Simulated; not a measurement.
Relaxing iron (bcc)

Computed with an electronic-structure code, DFT, PBEsol, plane waves (420 eV) with PAW, scalar-relativistic. The PAW files were generated under PBE, with cores re-solved for the functional.

k-point mesh 15×15×15, Fermi-Dirac smearing 0.1 eV, no spin polarisation. Cell and atoms relax.

Starting structure:

```yaml
crystal:
  lattice:
    - [-1.43325, 1.43325, 1.43325]
    - [1.43325, -1.43325, 1.43325]
    - [1.43325, 1.43325, -1.43325]
  atoms:
    - { symbol: Fe, position: [0.0, 0.0, 0.0] }
hamiltonian:
  xc: pbesol
  pseudopotentials:
    kind: paw
    paw:
      Fe: "pseudopotentials/Fe.paw"
basis:
  ecutwfc: 420
  fft_grid_basis: typed
kpoints:
  mp_grid: { grid: [15, 15, 15], shift: [0, 0, 0] }
magnetization:
  spin_polarized: false
scf:
  occupations: { method: fermi_dirac, width: 0.1 }
relax:
  max_steps: 60
  f_tol: 0.01
  cell: {}
```

Q: What cell does the relaxation end in?

A: Im-3m with a = 2.725 Å; 10.12 Å³ per atom against 11.78 at the start (-14.1 %).

Q: How much energy does the relaxation gain?

A: 187.8 meV per atom.

Spin polarisation is off here; a magnetic state may lie lower.

Run time: the PBEsol relaxation behind this took 11 s of wall time on one thread (processor not recorded). The program was a development build.
